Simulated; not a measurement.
# How much do the gradients of Ta2Cd2O7 depend on the method?

Cell: a COD entry, its atoms then relaxed with PBE in this cell.

Space group Fd-3m:1 (No. 227); a = 10.3800 Å.

| site | Wyckoff | site symmetry | x | y | z |
| --- | --- | --- | --- | --- | --- |
| Ta | 16d | .-3m | 0.1250 | 0.1250 | 0.6250 |
| Cd | 16c | .-3m | 0.6250 | 0.6250 | 0.1250 |
| O9 | 8a | -43m | 0.5000 | 0.5000 | 0.0000 |
| O11 | 48f | 2.mm | 0.1938 | 0.5000 | 0.0000 |

One atom of each set is listed; the run and its k-mesh use a cell of 22 atoms with edges of 7.34, 7.34, 7.34 Å.

First run. Level of theory: DFT, PBE, plane waves and PAW, scalar-relativistic, 420 eV cutoff, Γ-centred 4×4×4 k-points, Fermi–Dirac smearing 0.01 eV.

```tsv
site	V_zz (10²¹ V/m²)	η
Ta	9.48	0.00
Cd	-14.72	0.00
O11	0.59	0.81
```

Second run. The same atoms and settings, except that the functional is r2SCAN and the cutoff is 500 eV.

Q: Given the first result, estimate the second.

A: 

| site | V_zz | η | change of V_zz |
| --- | --- | --- | --- |
| Ta | 9.52 | 0.00 | +0.04 |
| Cd | -16.67 | 0.00 | -1.95 |
| O11 | -0.64 | 0.53 | – |

The largest change of V_zz along a kept axis is on Cd, from -14.72 to -16.67. In per cent, |V_zz| changes by 0 on Ta, +13 on Cd (all sites that start above 0.5, bar those whose gradient vanishes or changes sign or whose main axis turns by over 40°). On O11 the largest principal value lies along another axis in the second run, so the two V_zz can't be compared directly. Sites without a gradient aren't listed.

Without spin–orbit coupling the gradients at and beside Ta can be off by some per cent, at some sites by more. With these PAW files V_zz is typically within 2 to 3 % of all-electron values, but misses above 10 % occur on Ta.
For the first run: At this cell the PBE pressure is 6 GPa, so with PBE the cell would grow if it were relaxed.

Of two timed runs behind this (inputs of 22 atoms), the shorter took 31 s of wall time and the longer 37 s, on 4 threads of Arm Neoverse N1. Launch command: `dft run input.yaml --threads 4 --pin off --max-ram 8192MiB --backend cpu --events-out ev --progress --plain --runs-dir out`. The hosts were shared, and the program was a development build.
